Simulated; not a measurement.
# How much do the gradients of ZnGaNO depend on the method?

Cell: a computed structure from the Materials Project (it need not be an observed phase), taken as it stands.

Space group P3m1 (No. 156); a = 6.5376, c = 10.5541 Å, γ = 120.00°.

| site | Wyckoff | site symmetry | x | y | z |
| --- | --- | --- | --- | --- | --- |
| Zn1 | 1a | 3m. | 0.0000 | 0.0000 | 0.9965 |
| Zn2 | 3d | .m. | 0.1607 | 0.3214 | 0.7376 |
| Zn4 | 3d | .m. | 0.0082 | 0.5041 | 0.4902 |
| Zn7 | 1c | 3m. | 0.6667 | 0.3333 | 0.2551 |
| Ga9 | 1c | 3m. | 0.6667 | 0.3333 | 0.7492 |
| Ga10 | 3d | .m. | 0.5024 | 0.0049 | 0.0073 |
| Ga12 | 3d | .m. | 0.1727 | 0.3455 | 0.2562 |
| Ga13 | 1a | 3m. | 0.0000 | 0.0000 | 0.4958 |
| N17 | 1a | 3m. | 0.0000 | 0.0000 | 0.6820 |
| N18 | 3d | .m. | 0.1613 | 0.8387 | 0.4352 |
| N20 | 3d | .m. | 0.4963 | 0.5037 | 0.1865 |
| N22 | 1c | 3m. | 0.6667 | 0.3333 | 0.9375 |
| O25 | 3d | .m. | 0.5067 | 0.4933 | 0.6982 |
| O26 | 3d | .m. | 0.1742 | 0.8258 | 0.9439 |
| O27 | 1c | 3m. | 0.6667 | 0.3333 | 0.4464 |
| O28 | 1a | 3m. | 0.0000 | 0.0000 | 0.1883 |

One atom of each set is listed.

First run. All values are calculated (DFT, PBE, plane waves and PAW, scalar-relativistic, 420 eV cutoff, Γ-centred 6×6×3 k-points, Fermi–Dirac smearing 0.05 eV), not measured.

| site | V_zz (10²¹ V/m²) | η |
| --- | --- | --- |
| Zn1 | -0.71 | 0.00 |
| Zn2 | 8.99 | 0.79 |
| Zn4 | 9.92 | 0.56 |
| Ga9 | 0.88 | 0.00 |
| Ga10 | -8.99 | 0.66 |
| Ga12 | 12.06 | 0.70 |
| N17 | 1.16 | 0.00 |
| N18 | 2.23 | 0.56 |
| N20 | -2.50 | 0.35 |
| N22 | -1.48 | 0.00 |
| O25 | 4.63 | 0.48 |
| O26 | -4.31 | 0.63 |
| O27 | 1.39 | 0.00 |
| O28 | -0.65 | 0.00 |

Second run. The same atoms and settings, except that the functional is r2SCAN and the cutoff is 500 eV.

Task: Given the first result, estimate the second.

Result: 

```
site   V_zz     η  change of V_zz
 Zn1  -0.74  0.00           -0.03
 Zn2   9.21  0.82           +0.22
 Zn4  10.15  0.57           +0.23
 Ga9   0.93  0.00           +0.05
Ga10  -9.31  0.65           -0.32
Ga12  12.36  0.70           +0.30
 N17   1.28  0.00           +0.12
 N18   2.37  0.53           +0.14
 N20  -2.60  0.32           -0.10
 N22  -1.59  0.00           -0.11
 O25   4.72  0.44           +0.09
 O26  -4.40  0.65           -0.09
 O27   1.52  0.00           +0.13
 O28  -0.79  0.00           -0.14
```

The largest change of V_zz is on Ga10, from -8.99 to -9.31. In per cent, |V_zz| changes by +2 on Zn, +3 to +4 on Ga, +4 to +6 on N, +2 on O (all sites that start above 2). The table leaves out 2 of the 16 sites, with |V_zz| up to 2.01; their tensors move by 0.04 at most along any direction. The statements above cover all sites.

The run finds no gap above 0.1 eV (a metal, or nearly one), so the gradients can move by 10 % or more with the k-mesh. Semilocal functionals make gaps too small and can close them, so the real compound need not be a metal.
For the second run: At this cell the r2SCAN pressure is -6 GPa, so with r2SCAN the cell would shrink if it were relaxed. The entry's cell may itself be off. With these PAW files V_zz is typically within 2 to 3 % of all-electron values, but misses above 10 % occur on Zn.

Time and hardware: of two timed runs behind this (inputs of 32 atoms), the shorter took 1.8 min of wall time and the longer 3.1 min, on one thread of Intel Xeon 6975P-C (Granite Rapids). Launch command: `dft run input.yaml --threads 1 --pin off --max-ram 2560MiB --backend cpu --events-out ev --progress --plain --runs-dir out`. The hosts were shared with other jobs. The program was a development build.
